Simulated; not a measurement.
Input and command of a calculation (plane waves; scalar-relativistic PAW potentials unless the input names others):

```yaml
crystal:
  lattice:
    - [3.9346421713, 0.0, 0.0]
    - [-1.9673210856, 3.4075000751, 0.0]
    - [0.0, 0.0, 4.5835327975]
  atoms:
    - { symbol: Al, position: [0.0, 0.0, 0.0] }
    - { symbol: Al, position: [0.3333333333, 0.6666666667, 0.3515059889] }
    - { symbol: Al, position: [0.6666666667, 0.3333333333, 0.6484940111] }
    - { symbol: Cu, position: [0.3333333333, 0.6666666667, 0.8422899951] }
    - { symbol: Cu, position: [0.6666666667, 0.3333333333, 0.1577100049] }
basis:
  ecutwfc: 420
kpoints:
  mp_grid: { grid: [12, 11, 11] }
hamiltonian:
  xc: pbesol
scf:
  occupations: { method: gaussian, width: 0.15 }
  max_iter: 100
output:
  forces: true
  eigenvalues: true
  stress: true
```

```bash
dft run input.yaml --threads 2 --pin off --max-ram 5120MiB --backend cpu --events-out ev --progress --plain --runs-dir out
```

Abridged log:
```
Warning: crystal.symmetry: narrowed to the stabiliser of the k-point mesh — unitary ops 12 → 2; excluded 10 operations that carry a point of the 12×11×11 mesh (shift [0, 0, 0]) off the mesh (the run samples exactly the mesh kpoints.mp_grid names, as under crystal.symmetry.detect: false, and its converged state has the mesh's symmetry, not the crystal's; ε∞, the Born charges and the force constants of a linear response (`dielectric:` by the response, `phonons.method: dfpt`) are averaged over those of the crystal's operations that the state keeps within a tolerance, where `mesh_tensors`, `unaver ...
Basis set: ecut = 420 eV, 1191 PW (Γ), exchange–correlation on 54×54×64 points (8 copies of the dense FFT grid, shifted against one another)
Bands: 29, of which v1, the nominal top of the filled ones, is band 24 counted from 1 (23 counted from 0)
Symmetry: 2 space group operations
k-points: 727 of 1452
SCF iter   1: F=—  HF=-14751.159514 eV  |F-HF|=—  |Δ(HF+E_count)|=         —  Δρ=1.57e-2  dr2=8.82e-2  ethr=1.77e-3  ⟨swp⟩=6.3  Hψ=95854  notcnv=0
SCF iter   2: F=—  HF=-14751.143484 eV  |F-HF|=—  |Δ(HF+E_count)|=   1.60e-2  Δρ=1.41e-3  dr2=1.08e-3  ethr=1.88e-4  ⟨swp⟩=2.0  Hψ=38775  notcnv=0  defer=515
SCF iter   3: F=—  HF=-14751.142296 eV  |F-HF|=—  |Δ(HF+E_count)|=   1.19e-3  Δρ=1.82e-3  dr2=1.86e-3  ethr=2.29e-6  ⟨swp⟩=2.0  Hψ=36027  notcnv=0  defer=515
SCF iter   4: F=—  HF=-14751.141905 eV  |F-HF|=—  |Δ(HF+E_count)|=   3.91e-4  Δρ=7.21e-4  dr2=3.59e-4  ethr=2.29e-6  ⟨swp⟩=2.5  Hψ=29883  notcnv=0  defer=515
SCF iter   5: F=—  HF=-14751.141846 eV  |F-HF|=—  |Δ(HF+E_count)|=   5.85e-5  Δρ=2.35e-4  dr2=4.28e-5  ethr=7.64e-7  ⟨swp⟩=2.0  Hψ=30573  notcnv=0  defer=515
SCF iter   6: F=—  HF=-14751.141748 eV  |F-HF|=—  |Δ(HF+E_count)|=   9.80e-5  Δρ=4.61e-5  dr2=2.10e-6  ethr=9.11e-8  ⟨swp⟩=2.4  Hψ=29489  notcnv=0  defer=515
SCF iter   7: F=-14751.141748 eV  HF=-14751.141748 eV  |F-HF|=3.07e-8  |Δ(HF+E_count)|=   6.38e-7  Δρ=8.83e-6  dr2=6.86e-8  ethr=2.13e-10  ⟨swp⟩=6.9  Hψ=104328  notcnv=0
SCF 1 converged in 7 iterations: F = -14751.141748 eV  dr2 = 6.86e-8
SCF converged after 7 iterations
Free energy (F): -14751.141748 eV
Harris-Foulkes:  -14751.141748 eV  (|F-HF|=3.07e-8)
Internal energy: -14751.130131 eV  (E = F + TS)
E sigma→0 (E₀):  -14751.135940 eV
Entropy (-TS):   -0.011616 eV (-2.323 meV/atom)
Fermi energy:    13.843595 eV
--- Forces (eV/Å), atoms counted from 1 ---
  atom   1  Al     0.00000000     0.00000000     0.00000000
  atom   2  Al    -0.00020493     0.00062869     0.07000349
  atom   3  Al     0.00020493    -0.00062869    -0.07000349
  atom   4  Cu     0.00020661    -0.00110691     0.29456038
  atom   5  Cu    -0.00020661     0.00110691    -0.29456038
--- Stress (GPa, compression-positive) ---
       22.298253      -0.002838       0.007056
       -0.002838      22.304897       0.012104
        0.007056       0.012104      39.122429
  P = ⅓ Tr σ = 27.9085 GPa (279.085 kbar)
```

One setting here is unusual or wrong in general: a mesh that breaks the symmetry (kpoints.mp_grid.grid: [12, 12, 10] → [12, 11, 11]). For this cell it did little harm to the result: the run converged in 7 SCF iterations (reference: 7) with an energy at zero smearing 0.66 meV/atom below the reference's, pressure 27.91 GPa, largest force 0.295 eV/Å, no gap on the mesh. The program drops the symmetry operations that the mesh breaks, which leaves more k-points to solve, 727 here. A reference run from the same start on usual settings converged with pressure 27.91 GPa, largest force 0.301 eV/Å, no gap on the mesh.

The run took 71 s on 2 threads of AMD EPYC (Zen 3), with other jobs on the host, peak memory 1.1 GiB.